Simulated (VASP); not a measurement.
# ScAs (Fm-3m) in VASP: a series of runs

Runs on ScAs. Level: PBE. Tasks: relaxation of cell and atoms, single point.

Program: VASP 6.6.1. These are calculated values, not measurements. Logs are shortened: lines on timing, memory, paths and dates and some standing lists are left out, and cuts for length are marked.

### Step 1. The crystal as given

Symmetry: Fm-3m, No. 225, cubic system. The conventional cell has a = 5.464 Å, b = 5.464 Å, c = 5.464 Å, α = 90.00°, β = 90.00°, γ = 90.00°. Around Sc (site symmetry m-3m) lie 6 As at 2.73 Å. As (site symmetry m-3m) is surrounded by 6 Sc at 2.73 Å.

### Step 2. Relaxation of cell and atoms, PBE

Contents of INCAR:

```
SYSTEM = ScAs
PREC = Accurate
ENCUT = 600
EDIFF = 1E-6
ISMEAR = 0
SIGMA = 0.1
LREAL = .False.
LASPH = .True.
NELM = 80
ALGO = Fast
ISIF = 3
LWAVE = .False.
LCHARG = .False.
GGA = PE
IBRION = 2
NSW = 100
EDIFFG = -0.005
```

Contents of KPOINTS:

```
regular mesh
0
Gamma
  14 14 14
  0 0 0
```

Contents of POSCAR:

```
ScAs
1.0
    0.0000000000      2.7320000000      2.7320000000
    2.7320000000      0.0000000000      2.7320000000
    2.7320000000      2.7320000000      0.0000000000
Sc As
1 1
Direct
    0.0000000000      0.0000000000      0.0000000000
    0.5000000000      0.5000000000      0.5000000000
```

Potentials or basis: VASP PAW PBE potentials, release 64 (Sc_sv, As).

Launch:

```
> cat potpaw_PBE.64/Sc_sv/POTCAR potpaw_PBE.64/As/POTCAR > POTCAR
> mpirun -np 1 vasp_std > vasp.out
```

OUTCAR:

```text
SYSTEM = ScAs
   PREC = Accurate
   ENCUT = 600
   EDIFF = 1E-6
   ISMEAR = 0
   LREAL = .False.
   LASPH = .True.
   NELM = 80
   ISIF = 3
   GGA = PE
   IBRION = 2
   NSW = 100
   EDIFFG = -0.005

 ion  position               nearest neighbor table
   1  0.000  0.000  0.000-   2 2.73   2 2.73   2 2.73   2 2.73   2 2.73   2 2.73
   2  0.500  0.500  0.500-   1 2.73   1 2.73   1 2.73   1 2.73   1 2.73   1 2.73

  LATTYP: Found a face centered cubic cell.
 ALAT       =     5.4640000000

  Lattice vectors:

 A1 = (   0.0000000000,   2.7320000000,   2.7320000000)
 A2 = (   2.7320000000,   0.0000000000,   2.7320000000)
 A3 = (   2.7320000000,   2.7320000000,   0.0000000000)

Analysis of symmetry for initial positions (statically):
=====================================================================
 Subroutine PRICEL returns:
 Original cell was already a primitive cell.

 Routine SETGRP: Setting up the symmetry group for a
 face centered cubic supercell.

 Subroutine GETGRP returns: Found 48 space group operations
 (whereof 48 operations were pure point group operations)
 out of a pool of 48 trial point group operations.

The static configuration has the point symmetry O_h .

Analysis of symmetry for dynamics (positions and initial velocities):
=====================================================================
 Subroutine PRICEL returns:
 Original cell was already a primitive cell.

 Routine SETGRP: Setting up the symmetry group for a
 face centered cubic supercell.

 Subroutine GETGRP returns: Found 48 space group operations
 (whereof 48 operations were pure point group operations)
 out of a pool of 48 trial point group operations.

The dynamic configuration has the point symmetry O_h .

 Subroutine INISYM returns: Found 48 space group operations
 (whereof 48 operations are pure point group operations),
 and found     1 'primitive' translations

----------------------------------------------------------------------------------------

                                     Primitive cell

  volume of cell :      40.7823

  direct lattice vectors                    reciprocal lattice vectors
     0.000000000  2.732000000  2.732000000    -0.183016105  0.183016105  0.183016105
     2.732000000  0.000000000  2.732000000     0.183016105 -0.183016105  0.183016105
     2.732000000  2.732000000  0.000000000     0.183016105  0.183016105 -0.183016105

  length of vectors
     3.863631452  3.863631452  3.863631452     0.316993193  0.316993193  0.316993193

  position of ions in fractional coordinates (direct lattice)
     0.000000000  0.000000000  0.000000000
     0.500000000  0.500000000  0.500000000

  ion indices of the primitive-cell ions
   primitive index   ion index
                 1           1
                 2           2

----------------------------------------------------------------------------------------

 KPOINTS: regular mesh

Automatic generation of k-mesh.
 Grid dimensions read from file:
 generate k-points for:   14   14   14

 Generating k-lattice:

  Cartesian coordinates                     Fractional coordinates (reciprocal lattice)
    -0.013072579  0.013072579  0.013072579     0.071428571  0.000000000  0.000000000
     0.013072579 -0.013072579  0.013072579     0.000000000  0.071428571  0.000000000
     0.013072579  0.013072579 -0.013072579     0.000000000  0.000000000  0.071428571

  Length of vectors
     0.022642371  0.022642371  0.022642371

  Shift w.r.t. Gamma in fractional coordinates (k-lattice)
     0.000000000  0.000000000  0.000000000

 Subroutine IBZKPT returns following result:
 ===========================================

 Found    104 irreducible k-points:

 Following reciprocal coordinates:
            Coordinates               Weight
  0.000000  0.000000  0.000000      1.000000
  0.071429  0.000000  0.000000      8.000000
  0.142857  0.000000  0.000000      8.000000
  0.214286  0.000000  0.000000      8.000000
  0.285714  0.000000  0.000000      8.000000
  0.357143  0.000000  0.000000      8.000000
[... 16 lines left out ...]
  0.214286  0.142857  0.000000     24.000000
  0.285714  0.142857  0.000000     24.000000
 [... further k-points ...]
   k-points           NKPTS =    104   k-points in BZ     NKDIM =    104   number of bands    NBANDS=     12
   number of dos      NEDOS =    301   number of ions     NIONS =      2
   total plane-waves  NPLWV =  32768
   dimension x,y,z NGX =    32 NGY =   32 NGZ =   32
   dimension x,y,z NGXF=    64 NGYF=   64 NGZF=   64
   ions per type =               1   1
   NGX,Y,Z   is equivalent  to a cutoff of  13.77, 13.77, 13.77 a.u.
   NGXF,Y,Z  is equivalent  to a cutoff of  27.54, 27.54, 27.54 a.u.
 SYSTEM =  ScAs
   PREC   = accura    normal or accurate (medium, high low for compatibility)
   ISTART =      0    job   : 0-new  1-cont  2-samecut
   ICHARG =      2    charge: 1-file 2-atom 10-const
   ISPIN  =      1    spin polarized calculation?
   LNONCOLLINEAR =      F non collinear calculations
   LSORBIT =      F    spin-orbit coupling
   LASPH  =      T    aspherical Exc in radial PAW
   ENCUT  =  600.0 eV  44.10 Ry    6.64 a.u.   7.72  7.72  7.72*2*pi/ulx,y,z
   NELM   =     80;   NELMIN=  2; NELMDL= -5     # of ELM steps
   EDIFF  = 0.1E-05   stopping-criterion for ELM
   LREAL  =      F    real-space projection
   EDIFFG = -.5E-02   stopping-criterion for IOM
   NSW    =    100    number of steps for IOM
   IBRION =      2    ionic relax: 0-MD 1-quasi-New 2-CG
   NFREE  =      1    steps in history (QN), initial steepest desc. (CG)
   ISIF   =      3    stress and relaxation
   ISYM   =      2    0-nonsym 1-usesym 2-fastsym
   POTIM  = 0.5000    time-step for ionic-motion
   TEBEG  =    0.0;   TEEND  =   0.0 temperature during run
   PSTRESS=    0.0 pullay stress
   NELECT =      16.0000    total number of electrons
   NUPDOWN=      -1.0000    fix difference up-down
   EMIN   =  10.00;   EMAX   =-10.00  energy-range for DOS
   EFERMI =   0.00;   METHOD = LEGACY
   ISMEAR =     0;   SIGMA  =   0.10  broadening in eV -4-tet -1-fermi 0-gaus
   EFERMI_NEDOS =   21; number of points for ismear=-14 and -15
   IALGO  =     68    algorithm
   IMIX   =      4    mixing-type and parameters
     AMIX     =   0.40;   BMIX     =  1.00
     AMIX_MAG =   1.60;   BMIX_MAG =  1.00
  volume/ion in A,a.u.               =      20.39       137.61
  Fermi-wavevector in a.u.,A,eV,Ry     =   1.198462  2.264764 19.542187  1.436310
  Thomas-Fermi vector in A             =   2.334350
   LORBIT       =      0    0 simple, 1 ext, 2 COOP (PROOUT), +10 PAW based schemes
   GGA     = PE    functional components
   LHFCALC =     F    Hartree Fock is set to
   AEXX    =    0.0000 exact exchange contribution
   IVDW    =     0    specifies the selected vdW correction
   LEPSILON=     F    determine dielectric tensor
   LRPA    =     F    only Hartree local field effects (RPA)
 conjugate gradient relaxation of ions
 non-spin polarized calculation
 RMM-DIIS sequential band-by-band and
 Gauss-broadening in eV      SIGMA  =   0.10
  energy-cutoff  :      600.00
  volume of cell :       40.78
 maximum number of plane-waves:      1381
   NGX = 15   NGY = 15   NGZ = 15

--------------------------------------- Ionic step        1  -------------------------------------------

 number of electron      16.0000001 magnetization

 Free energy of the ion-electron system (eV)
  ---------------------------------------------------
  ext. energy  EPLUGINS =         0.00000000
  ---------------------------------------------------
  free energy    TOTEN  =       -13.66620254 eV

  energy without entropy =      -13.66457942  energy(sigma->0) =      -13.66539098

------------------------ aborting loop because EDIFF is reached ----------------------------------------

  FORCE on cell =-STRESS in cart. coord.  units (eV):
  Direction    XX          YY          ZZ          XY          YZ          ZX
  --------------------------------------------------------------------------------------
  -------------------------------------------------------------------------------------
  Total        0.3174223      0.3174223      0.3174223     -0.0000000     -0.0000000      0.0000000
  in kB       12.4702741     12.4702741     12.4702741     -0.0000000     -0.0000000      0.0000000
  external PRESSURE =      12.4702741 kB  Pullay stress =       0.0000000 kB
[... 57 lines left out ...]
  energy  without entropy=      -13.6660338416  energy(sigma->0) =      -13.66680750

--------------------------------------- Ionic step        3  -------------------------------------------

 number of electron      16.0000000 magnetization

 Free energy of the ion-electron system (eV)
  ---------------------------------------------------
  ext. energy  EPLUGINS =         0.00000000
  ---------------------------------------------------
  free energy    TOTEN  =       -13.66842050 eV

  energy without entropy =      -13.66684343  energy(sigma->0) =      -13.66763196

 E-fermi :   4.7956     XC(G=0): -10.3349

 val. band max:        4.7910165226   @ k =  -0.0714   0.0714   0.0000
 cond. band min:       4.8059111702   @ k =   0.2857   0.2857   0.0000
 fundamental gap:      0.0148946476
 Fermi energy:         4.7956146719

 k-point     1 :       0.0000    0.0000    0.0000
  band No.  band energies     occupation
      1     -44.8024      2.00000
      2     -23.4016      2.00000
      3     -23.4016      2.00000
      4     -23.4016      2.00000
      5      -6.7635      2.00000
      6       5.7285      0.00000
      7       5.7285      0.00000
      8       5.7285      0.00000
      9       5.8098      0.00000
     10       5.8098      0.00000
     11       5.8115      0.00000
     12       6.2183      0.00000
[... 331 lines left out ...]
 k-point    24 :       0.2857    0.1429    0.0000
  band No.  band energies     occupation
      1     -44.7982      2.00000
      2     -23.4442      2.00000
      3     -23.4120      2.00000
      4     -23.4100      2.00000
      5      -5.9967      2.00000
      6       2.0792      2.00000
      7       3.5576      2.00000
      8       3.9199      2.00000
      9       5.7618      0.00000
     10       6.6996      0.00000
     11       7.2676      0.00000
     12       8.0306      0.00000

 [... further k-points ...]

------------------------ aborting loop because EDIFF is reached ----------------------------------------

  FORCE on cell =-STRESS in cart. coord.  units (eV):
  Direction    XX          YY          ZZ          XY          YZ          ZX
  --------------------------------------------------------------------------------------
  -------------------------------------------------------------------------------------
  Total        0.0045951      0.0045951      0.0045951     -0.0000000     -0.0000000      0.0000000
  in kB        0.1779881      0.1779881      0.1779881     -0.0000000     -0.0000000      0.0000000
  external PRESSURE =       0.1779881 kB  Pullay stress =       0.0000000 kB
[... 17 lines left out ...]
  FREE ENERGIE OF THE ION-ELECTRON SYSTEM (eV)
  ---------------------------------------------------
  free  energy   TOTEN  =       -13.6684204960 eV

  energy  without entropy=      -13.6668434304  energy(sigma->0) =      -13.66763196

 reached required accuracy - stopping structural energy minimisation
```

Wall time 97 s (1 thread of AMD EPYC 9R45 (Zen 5), shared host); peak memory 0.21 GiB.

Results:

* Free energy: -13.6684 eV
* Relaxed volume: 20.68 Å³/atom
* Relaxed cell: a = 3.882 Å, b = 3.882 Å, c = 3.882 Å, α = 60.00°, β = 60.00°, γ = 60.00°
* Space group after relaxing (to 0.05 Å): Fm-3m (No. 225)
* Energy gained by relaxing: 1.1 meV/atom
* Ionic steps: 3
* Pressure after relaxing: 0.0 GPa
* Band gap on the k mesh: none (metal or under the smearing width)

Step by step:
```
step  energy change (eV)  largest force (eV/Å)  pressure (GPa)  volume (Å³)
   1              0.0000                0.0000            1.25        40.78
   2             -0.0014                0.0000           -0.78        41.73
   3             -0.0022                0.0000            0.02        41.36
```

Final structure:
```xyz
2
Lattice="0.0000 2.7449 2.7449 2.7449 0.0000 2.7449 2.7449 2.7449 0.0000" Properties=species:S:1:pos:R:3 pbc="T T T"
Sc    0.0000    0.0000    0.0000
As    2.7449    2.7449    2.7449
```

PBE usually gives volumes a little too large and moduli too small. Zero-point motion and thermal expansion aren't in these numbers.

### Step 3. Single point, PBE

This run uses another cell than the first one, of 20.62 Å³/atom, 1.011 times its volume.

Contents of INCAR:

```
PREC = Accurate ; ENCUT = 520
EDIFF = 1E-6 ; ISMEAR = 0
SIGMA = 0.1 ; LREAL = F
LASPH = T ; NELM = 100
ALGO = Fast ; ISIF = 2
LWAVE = F ; LCHARG = T
GGA = PE ; LELF = T
LVHAR = T ; NBANDS = 15
```

Contents of KPOINTS:

```
Automatic mesh
0
Gamma
  14 14 14
```

Contents of POSCAR:

```
ScAs
1.0
    0.0000000000      2.7419932511      2.7419932511
    2.7419932511      0.0000000000      2.7419932511
    2.7419932511      2.7419932511      0.0000000000
Sc As
1 1
Direct
    0.0000000000      0.0000000000      0.0000000000
    0.5000000000      0.5000000000      0.5000000000
```

Potentials or basis: VASP PAW PBE potentials, release 64 (Sc_sv, As).

Launch:

```
> cat potpaw_PBE.64/Sc_sv/POTCAR potpaw_PBE.64/As/POTCAR > POTCAR
> mpirun -np 1 vasp_std > vasp.out
```

Run time: 51 s. Hardware: 1 thread of Intel Xeon 6975P-C (Granite Rapids), shared host; peak memory 0.21 GiB.

The run converged. Its results:

| Quantity | Value |
| --- | --- |
| Free energy | -13.6681 eV |
| Pressure | 0.3 GPa |
| Band gap on the k mesh | none (metal or under the smearing width) |

Levels at points of the mesh, in eV from the Fermi level:
```
           k point  band 6  band 7  band 8  band 9  band 10  band 11
(0.00, 0.00, 0.00)    0.94    0.94    0.94    1.02     1.02     1.02
(0.50, 0.00, 0.00)   -4.79   -1.90   -1.90    2.50     2.50     2.92
(0.50, 0.50, 0.00)   -3.65   -0.92   -0.92   -0.50     2.07     2.90
```

### Step 4. Single point, PBE

Contents of INCAR:

```
SYSTEM = ScAs
  PREC = Accurate
  ENCUT = 520
  EDIFF = 1E-6
  ISMEAR = 0
  SIGMA = 0.1
  LREAL = .False.
  LASPH = .True.
  NELM = 60
  ALGO = Fast
  ISIF = 2
  LWAVE = .False.
  LCHARG = .True.
  GGA = PE
  LELF = .True.
  LVHAR = .True.
  NBANDS = 15
```

Contents of KPOINTS:

```
Automatic mesh
0
Gamma
  6 6 6
  0 0 0
```

Contents of POSCAR:

```
ScAs
1.0
    0.0000000000      2.7320000000      2.7320000000
    2.7320000000      0.0000000000      2.7320000000
    2.7320000000      2.7320000000      0.0000000000
Sc As
1 1
Direct
    0.0000000000      0.0000000000      0.0000000000
    0.5000000000      0.5000000000      0.5000000000
```

Launch:

```
> cat potpaw_PBE.64/Sc_sv/POTCAR potpaw_PBE.64/As/POTCAR > POTCAR
> mpirun -np 1 vasp_std > vasp.out
```

It took 11 s on 1 thread of Intel Xeon 6975P-C (Granite Rapids), shared host; peak memory 0.15 GiB.

Results (log left out):

| Quantity | Value |
| --- | --- |
| Free energy | -13.6607 eV |
| Pressure | 1.3 GPa |
| Band gap on the k mesh | none (metal or under the smearing width) |

Levels at points of the mesh, in eV from the Fermi level:
```csv
k point,band 6,band 7,band 8,band 9,band 10,band 11
"(0.00, 0.00, 0.00)",1.17,1.17,1.17,1.23,1.23,1.23
"(0.50, 0.00, 0.00)",-4.63,-1.71,-1.71,2.74,2.74,3.17
"(0.50, 0.50, 0.00)",-3.47,-0.71,-0.71,-0.31,2.31,3.15
```

### Step 5. Overview

```csv
task,cell,k mesh,cutoff (eV),gap on the mesh (eV),pressure (GPa)
relaxation of cell and atoms,relaxed,14 × 14 × 14,600,none,0.0
single point,"Fm-3m, 20.62 Å³/atom",14 × 14 × 14,520,none,0.3
single point,"Fm-3m, 20.39 Å³/atom",6 × 6 × 6,520,none,1.3
```

Alike in all rows: level PBE; potentials or basis VASP PAW PBE potentials, release 64 (Sc_sv, As); no spin polarisation; smearing gaussian 0.1 eV.

Absolute energies hang on the potentials; compare differences alone.
